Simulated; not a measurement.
# TiS: how the settings move a relaxation

Aim: see which settings change the result for TiS, by how much, and at what cost.

Program: an electronic-structure code. Level of theory: reference: DFT, PBE, PAW with the program's default frozen-core files, scalar-relativistic. These are calculated values, not measurements.

## (1) Starting point

It takes space group P-6m2 (No. 187, hexagonal). Conventional cell: a = 3.267 Å, b = 3.267 Å, c = 3.217 Å, α = 90.00°, β = 90.00°, γ = 120.00°. Around Ti (site symmetry -6m2) lie 6 S at 2.48 Å. S (site symmetry -6m2) is surrounded by 6 Ti at 2.48 Å.

As a file:

```xyz
2
Lattice="3.2672 0.0000 0.0000 -1.6336 2.8295 0.0000 0.0000 0.0000 3.2171" Properties=species:S:1:pos:R:3 pbc="T T T"
Ti    1.6336    0.9432    0.0000
S     0.0000    0.0000    1.6085
```

## (2) Reference

File input.yaml:

```yaml
crystal:
  lattice:
    - [3.2671707815, 0.0, 0.0]
    - [-1.6335853908, 2.8294528953, 0.0]
    - [0.0, 0.0, 3.21706211]
  atoms:
    - { symbol: Ti, position: [0.6666666667, 0.3333333333, 0.0] }
    - { symbol: S, position: [0.0, 0.0, 0.5] }
kpoints:
  mp_grid: { grid: [13, 13, 11] }
scf:
  occupations: { method: fermi_dirac, width: 0.05 }
hamiltonian:
  xc: pbe
  pseudopotentials: { kind: paw }
output:
  forces: true
  stress: true
relax:
  f_tol: 0.01
  max_steps: 30
  cell: { stress_tol: 0.05, fix: [volume] }
```

Command:

```
$ dft run input.yaml --threads 1 --pin off --max-ram 2048MiB --backend cpu --events-out ev --progress --plain --runs-dir out
```

## (3) Changing settings: pseudopotentials.kind nc, pseudopotentials.accuracy standard, ecutwfc 22.0 Ry

input.yaml: that of step 2 with these lines changed.

```diff
@@ -14,3 +14,3 @@
   xc: pbe
-  pseudopotentials: { kind: paw }
+  pseudopotentials: { kind: nc, accuracy: standard }
 output:
@@ -18,2 +18,6 @@
   stress: true
+  write_density: true
+  write_potential: true
+  elf: true
+  volumetric_format: npy
 relax:
@@ -22 +26,3 @@
   cell: { stress_tol: 0.05, fix: [volume] }
+basis:
+  ecutwfc: "22.0 Ry"
```

What does the calculation give? Wanted: for each run, ending; energy change; pressure; gap; force.

**Answer**, as computed:

```
                                                                             run     ending   energy change  pressure (GPa)  gap (eV)  force (eV/Å)  cycles  time
                                                                       reference  converged               -             0.2      0.00          0.00      13  10 s
1: pseudopotentials.kind nc, pseudopotentials.accuracy standard, ecutwfc 22.0 Ry  converged  not comparable            -2.2      0.00          0.00      88  53 s
```

Times don't compare one to one where runs were asked for different outputs or read a saved state (see the inputs); cycles may leave out searches for a lower state.

**Reading.** A change of potentials puts the total energy on another scale; the pressure goes from 0.2 to -2.2 GPa. The cutoff changed too. The cutoff is under what these potentials recommend, as the log warns, so basis error is mixed in. Run 1 ran under the cutoff that the potentials recommend, as the log warns, so basis error is mixed into its values. The reference has no spin polarisation; with Ti present, a magnetic state may lie lower.

Run times: of two timed runs behind this (inputs of 2 atoms), the shorter took 10 s of wall time and the longer 53 s, on one thread of Arm Neoverse V1. The hosts were shared, and the program was a development build.
